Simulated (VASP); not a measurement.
A run of VASP 6.6.1 is set up as follows.

INCAR

```
SYSTEM = TaW
PREC     = Accurate       ! precision mode
ENCUT    = 520            ! plane-wave cutoff, eV
EDIFF    = 1E-6           ! SCF threshold, eV
ISMEAR   = -1             ! smearing method
SIGMA    = 0.05           ! smearing width, eV
LREAL    = .False.        ! projectors in reciprocal space
LASPH    = .True.         ! aspherical terms in the spheres
NELM     = 80             ! most SCF steps
ALGO     = Normal         ! electronic algorithm
ISIF     = 2              ! what is computed and relaxed
LWAVE    = .False.        ! write WAVECAR
LCHARG   = .False.        ! write CHGCAR
LDIPOL   = .True.       
IDIPOL   = 3            
DIPOL    = 0.5 0.5 0.500
GGA      = RP             ! functional
IBRION   = 2              ! ionic algorithm
NSW      = 40             ! ionic steps
EDIFFG   = -0.01          ! ionic threshold
```

Contents of KPOINTS:

```
regular mesh
0
Gamma
  7 7 1
  0 0 0
```

Contents of POSCAR:

```
TaW
1.0
    2.8156310853      0.0000000000      0.0000000000
   -0.9649541523      2.6451166123      0.0000000000
    0.0000000000      0.0000000000     26.3034960250
W Ta
3 3
Selective dynamics
Direct
    0.5000000000      0.5000000000      0.2851332003  F F F
    0.5000000000      0.5000000000      0.4570266401  F F F
    0.5000000000      0.5000000000      0.6289200798  T T T
    0.0000000000      0.0000000000      0.3710799202  F F F
    0.0000000000      0.0000000000      0.5429733599  T T T
    0.0000000000      0.0000000000      0.7148667997  T T T
```

Potentials or basis: VASP PAW PBE potentials, release 64 (W_sv, Ta_pv).

Command:

```sh
$ cat potpaw_PBE.64/W_sv/POTCAR potpaw_PBE.64/Ta_pv/POTCAR > POTCAR
$ mpirun -np 1 vasp_std > vasp.out
```

(1) Estimate the band gap on the k mesh.

(2) What does it give for the energy gained by relaxing?

## Answers

(1) none (metal or under the smearing width).

(2) 2.9 meV/atom.

Cost: the RPBE relaxation behind this (6 atoms in its input) took 15 min of wall time on one MPI rank of Intel Xeon Platinum 8559C (Emerald Rapids). The host was shared, so the time is rough.
